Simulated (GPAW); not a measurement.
The system is InAs.

```
In As
1.0
     4.31140    0.00000    0.00000
    -2.15570    3.73378    0.00000
     0.00000    0.00000    7.08879
In As
2 2
Cartesian
  0.0000 2.4892 0.0042
  2.1557 1.2446 3.5486
  0.0000 2.4892 2.6577
  2.1557 1.2446 6.2021
```

Measurements of this composition are mostly on another form, of space group No. 216.

```yaml
Program: GPAW 26.7.0
Task: relaxation of cell and atoms
Functional: PW91
Potentials_or_basis: PAW data sets generated in the run's folder for this functional
Cutoff: 600 eV
Basis: pw
k_mesh: 5 × 5 × 3
Occupations: fermi-dirac, width 0.05 eV
Spin: no spin polarisation
```

At the start: pressure 1.7 GPa; volume 28.53 Å³/atom.

How do energy, volume and symmetry change on relaxing?

Over 3 steps the energy falls by 4.8 meV/atom and the volume is 29.40 Å³/atom (+3.1 %); space group P6_3mc (No. 186, to 0.05 Å).

The path:
| step | energy change (eV) | largest force (eV/Å) | pressure (GPa) | volume (Å³) |
| --- | --- | --- | --- | --- |
| 1 | 0.0000 | 0.0233 | 1.68 | 114.11 |
| 2 | -0.0038 | 0.0168 | 1.50 | 114.48 |
| 3 | -0.0193 | 0.0261 | 0.07 | 117.60 |

Final structure:
```cif
data_structure
_symmetry_space_group_name_H-M 'P 1'
_symmetry_Int_Tables_number 1
_cell_length_a 4.3563
_cell_length_b 4.3563
_cell_length_c 7.1553
_cell_angle_alpha 90.000
_cell_angle_beta 90.000
_cell_angle_gamma 120.000
_cell_volume 117.60
loop_
_atom_site_label
_atom_site_type_symbol
_atom_site_fract_x
_atom_site_fract_y
_atom_site_fract_z
_atom_site_occupancy
In1 In 0.33333 0.66667 0.00094 1
In2 In 0.66667 0.33333 0.50094 1
As1 As 0.33333 0.66667 0.37455 1
As2 As 0.66667 0.33333 0.87455 1
```

Caveat: the real-space grid changes only in steps as the cell moves.

Time and hardware: the PW91 cell relaxation behind this (4 atoms in its input) took 72 s on one thread of Arm Neoverse V2. The host was shared with other jobs, which can slow a run.
